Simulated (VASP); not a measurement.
The system is ScGa3.

```
Ga Sc
1.0
     4.09500    0.00000    0.00000
     0.00000    4.09500    0.00000
     0.00000    0.00000    4.09500
Ga Sc
3 1
Direct
  0.50000 0.50000 0.00000
  0.50000 0.00000 0.50000
  0.00000 0.50000 0.50000
  0.00000 0.00000 0.00000
```

```yaml
Program: VASP 6.6.1
Task: relaxation of cell and atoms
Functional: PBE
Dispersion: D3(BJ)
Potentials_or_basis: VASP PAW PBE potentials, release 64 (Ga_d, Sc_sv)
Cutoff: 600 eV
k_mesh: 7 × 7 × 7
Occupations: fermi-dirac, width 0.05 eV
Spin: no spin polarisation
```

At the start: pressure -2.2 GPa; volume 17.17 Å³/atom.

How do energy, volume and symmetry change on relaxing?

Over 3 steps the energy falls by 3.7 meV/atom and the volume is 16.64 Å³/atom (-3.1 %); space group Pm-3m (No. 221, to 0.05 Å).

The path:
```
step  energy change (eV)  largest force (eV/Å)  pressure (GPa)  volume (Å³)
   1              0.0000                0.0000           -2.18        68.67
   2             -0.0147                0.0000            0.20        66.37
   3             -0.0149                0.0000            0.03        66.55
```

Final structure:
```
Ga Sc
1.0
     4.05244    0.00000    0.00000
     0.00000    4.05244    0.00000
     0.00000    0.00000    4.05244
Ga Sc
3 1
Cartesian
  2.0262 2.0262 0.0000
  2.0262 0.0000 2.0262
  0.0000 2.0262 2.0262
  0.0000 0.0000 0.0000
```

Caveat: pairwise dispersion overbinds metals, which lowers pressure and volume.

Run time: the PBE+D3(BJ) cell relaxation behind this (4 atoms in its input) took 96 s (wall time) on one MPI rank of Intel Xeon Platinum 8488C (Sapphire Rapids). Command: `mpirun -np 1 vasp_std > vasp.out`. The host was shared, so the time is rough.
